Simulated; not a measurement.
## Field gradients of CaWO4 from run to run

Cell of run 1: an entry of the Crystallography Open Database (COD) (listed for 3.1 GPa), taken as it stands.

```xyz
12
Lattice="-2.5870 2.5870 5.5985 2.5870 -2.5870 5.5985 2.5870 2.5870 -5.5985" Properties=species:S:1:pos:R:3 pbc="T T T"
Ca    0.0000    2.5870    2.7992
Ca    0.0000    0.0000    0.0000
W     2.5870    0.0000    2.7992
W     0.0000    0.0000    5.5985
O     3.3724   -1.2692    3.8439
O     1.2692    0.7854    6.6432
O     1.8016    1.2692    3.8439
O     1.3178    1.8016    1.0447
O    -0.7854    1.2692    4.5538
O     1.3178   -0.7854    1.7546
O     3.3724    1.3178   -1.0447
O     3.8562    0.7854    1.7546
```

Atom numbers follow the list; atoms alike are taken as one site, whose name carries the number of the first.

Relaxed positions (PBE, cell held):

```
CELL_PARAMETERS angstrom
-2.58700 2.58700 5.59850
2.58700 -2.58700 5.59850
2.58700 2.58700 -5.59850
ATOMIC_POSITIONS crystal
Ca 0.75000 0.25000 0.50000
Ca 0.00000 0.00000 0.00000
W 0.25000 0.75000 0.50000
W 0.50000 0.50000 0.00000
O 0.09455 0.99727 0.41679
O 0.74727 0.83048 0.40272
O 0.58048 0.67777 0.58321
O 0.42777 0.34455 0.59728
O 0.65545 0.25273 0.08321
O 0.00273 0.41952 0.09728
O 0.16952 0.57223 0.91679
O 0.32223 0.90545 0.90272
```

All runs are DFT with the program (plane waves and PAW, scalar-relativistic unless spin–orbit coupling is named, Γ-centred meshes, Fermi–Dirac smearing where given) in this cell.

Run 1: PBE, atoms as given; 420 eV, 6×6×6 k-points, smearing 0.02 eV.
Run 2: PBE, atoms relaxed; 420 eV, 6×6×6 k-points, smearing 0.02 eV.
Run 3: r2SCAN, at the relaxed atoms; 500 eV, 6×6×6 k-points, smearing 0.02 eV.

Q: What does each run give, and what moves the gradients most?

A: 

```csv
run,Ca V_zz (η),W V_zz (η),O V_zz (η)
1,-2.44 (0.00),2.79 (0.00),2.59 (0.42)
2,-1.20 (0.00),14.90 (0.00),2.26 (0.46)
3,-1.23 (0.00),15.05 (0.00),2.54 (0.43)
```

V_zz in 10²¹ V/m². Against run 1, the gradient tensors on these sites move by at most 12.11 in run 2 (W), 12.25 in run 3 (W). Taken one at a time, the positions of the atoms (as given or relaxed) move the tensors on these sites by up to 12.11 (largest principal value of the change, on W), the functional (r2SCAN with its higher cutoff) by 0.27 (O).

Without spin–orbit coupling the gradients at and beside W can be off by some per cent, at some sites by more. In runs 1, 3 the atoms aren't at the calculated equilibrium (largest force 1.3, 0.47 eV/Å). The cell isn't the equilibrium one in run 2 (calculated pressure 7 GPa), and the entry's cell may itself be off.

Timing: 3 timed runs behind this (inputs of 12 atoms) took 25 to 76 s of wall time each, on one thread of Arm Neoverse V1. Launch command: `dft run input.yaml --threads 1 --pin off --max-ram 2560MiB --backend cpu --events-out ev --progress --plain --runs-dir out`. The hosts were shared, so the times are rough. The program was a development build.
